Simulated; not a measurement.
# From ErN to NdN

Computed with DFT PBE, scalar-relativistic, plane waves, PAW, and for the lanthanide a 4f-in-core norm-conserving potential. The cells use cutoffs of 660 to 770 eV and Γ-centred k meshes spaced about 0.3 Å⁻¹ or finer (0.25 for metals, 2π included). No spin polarisation.

Formation energies are uncorrected and refer to the elements' standard structures at the same level (N₂ as a molecule).

ErN in the rock salt type (Fm-3m (No. 225); COD) has a = 4.832 Å, 14.10 Å³/atom, shortest distance 2.42 Å (Er–N), formation energy -1.76 eV/atom, a gap of 0.10 eV on its mesh:

```xyz
2
Lattice="0.0000 2.4160 2.4160 2.4160 0.0000 2.4160 2.4160 2.4160 0.0000" Properties=species:S:1:pos:R:3 pbc="T T T"
Er    0.0000    0.0000    0.0000
N     2.4160    2.4160    2.4160
```

**Question.** The element Nd takes the place of Er, and the cell is relaxed in the same type. What changes?

**Answer.** NdN (COD) has a = 5.158 Å, 17.15 Å³/atom, shortest distance 2.58 Å (Nd–N), formation energy -1.33 eV/atom, no gap on its mesh. The volume per atom changes by +21.6 % and the formation energy by +0.44 eV/atom (from unrounded values). The gap closes. The covalent radius goes from 1.89 Å (Er) to 2.01 Å (Nd), a change of +0.12 Å, and the nearest contact of that site goes from 2.42 Å (Er–N) to 2.58 Å (Nd–N); the electronegativity goes from 1.24 to 1.14.

```cif
data_structure
_symmetry_space_group_name_H-M 'Fm-3m'
_symmetry_Int_Tables_number 225
_cell_length_a 5.1580
_cell_length_b 5.1580
_cell_length_c 5.1580
_cell_angle_alpha 90.000
_cell_angle_beta 90.000
_cell_angle_gamma 90.000
_cell_volume 137.23
loop_
_atom_site_label
_atom_site_type_symbol
_atom_site_symmetry_multiplicity
_atom_site_Wyckoff_symbol
_atom_site_fract_x
_atom_site_fract_y
_atom_site_fract_z
_atom_site_occupancy
Nd1 Nd 4 b 0.50000 0.00000 0.00000 1
N1 N 4 a 0.00000 0.00000 0.00000 1
```

Kohn–Sham gaps at this level usually fall short of measured ones. The zero gap of NdN Fm-3m may come from the functional, which often closes small gaps. Small gaps are read on the mesh alone, which can miss the band edge. A negative formation energy doesn't yet make a cell stable against other compositions. Some structure types and database cells were kept out of the candidates from the start, so a known form may be missing.

The lanthanide is trivalent by construction, without f bands, f moments or other valences. The reference runs of the other elements, and any phases without the lanthanide, used 420 eV, which shifts energies against them by under 10 meV/atom. The lanthanide's reference is the lowest of its hcp, dhcp and fcc cells.
